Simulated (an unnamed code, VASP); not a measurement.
## Two plane-wave programs on ZrO2

```
Zr O
1.0
     6.63501   -1.99278    0.00000
     6.63501    1.99278    0.00000
    -2.07637    0.00000    6.74435
Zr O
4 8
Direct
  0.89898 0.89898 0.78825
  0.80723 0.80723 0.21205
  0.19277 0.19277 0.78795
  0.10102 0.10102 0.21175
  0.94100 0.94100 0.12189
  0.35592 0.35592 0.79075
  0.87017 0.87017 0.49545
  0.73976 0.73976 0.85403
  0.26024 0.26024 0.14597
  0.12983 0.12983 0.50455
  0.64408 0.64408 0.20925
  0.05900 0.05900 0.87811
```

The cell comes from a database or a generator and needn't be the stable form of this composition.

Alike in both runs: task relaxation of cell and atoms; functional PBE; k mesh 5 × 5 × 3; occupations fermi-dirac, width 0.05 eV; no spin polarisation.

|  | VASP | unnamed code |
| --- | --- | --- |
| version | VASP 6.6.1 | unnamed code |
| potentials or method | VASP PAW PBE potentials, release 64 (Zr_sv, O) | unnamed-code PAW |
| plane-wave cutoff (eV) | 900 | 420 |
| valence electrons in the cell | 96 | 96 |

|  | VASP | unnamed code | unnamed code less VASP |
| --- | --- | --- | --- |
| gap on the k mesh at the Fermi level, each at its own relaxed structure (eV) | 4.38 | 4.40 | +0.019 |
| relaxed volume (Å³/atom) | 15.11 | 15.08 | -0.034 |
| relaxed cell length with the largest relative difference (Å) | 6.961 | 6.955 | -0.0065 |
| energy change over the relaxation (meV/atom) | -2 | -2 | +0.5 |

Caveats: an odd mesh through Γ misses points on the zone boundary, where band edges often lie (VASP); odd divisions of the mesh miss points on the zone boundary, where band edges often lie, so the gap on the mesh can be too wide (unnamed code); the plane-wave basis is chosen anew once the cell has moved, so the energies of steps on either side of that aren't comparable (unnamed code); the pressure holds a Pulay correction of +0.6 GPa for the finite cutoff (unnamed code). Expect the measured gap to be larger: semilocal functionals such as PBE lack the derivative discontinuity.

Cost of the runs:

|  | VASP | unnamed code |
| --- | --- | --- |
| wall time | not given | 44 s |
| run on | 1 core | 4 threads |
| processor | Intel Xeon 6975P-C (Granite Rapids) | Arm Neoverse V1 |
| launch command | `mpirun -np 1 vasp_std > vasp.out` | `dft run input.yaml --threads 4 --pin off --max-ram 11264MiB --backend cpu --events-out ev --progress --plain --runs-dir out` |

Each time is that of a single run on a shared host, so it is rough. The unnamed code's time covers its whole relaxation, of 9 steps. The unnamed code was a development build. These times show the scale of the cost.
